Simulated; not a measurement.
## Si2Mo: the effect of functional

The system is Si2Mo.

```
Mo Si
1.0
    -1.60000    1.60000    3.93050
     1.60000   -1.60000    3.93050
     1.60000    1.60000   -3.93050
Mo Si
1 2
Direct
  0.00000 0.00000 0.00000
  0.66700 0.66700 0.00000
  0.33300 0.33300 0.00000
```

Alike in all runs:

```yaml
Program: an electronic-structure code
Task: band structure
Potentials_or_basis: all-electron LAPW, scalar-relativistic
Cutoff: 205 eV (chosen from the basis error)
Basis_error_allowed: 0.002 eV/atom
k_mesh: 12 × 12 × 12
Occupations: fermi-dirac, width 0.05 eV
Spin: no spin polarisation
```

| functional | pressure (GPa) | largest force (eV/Å) |
| --- | --- | --- |
| PBEsol | -2.7 | 0.33 |
| LDA | ? | ? |
| r2SCAN | -1.4 | 0.36 |

**Question.** What does the run with functional LDA give?

**Answer.** Pressure -6.1 GPa; largest force 0.38 eV/Å.

Runs at the PBE level aren't shown here.

Wall times with 3 atoms in the input: PBEsol band structure, 22 s; LDA band structure, 23 s; r2SCAN band structure, 26 s. They ran on 2 threads of Arm Neoverse V2. Each time covers all that its run computed. The hosts were shared, so the times are rough. The program was a development build.
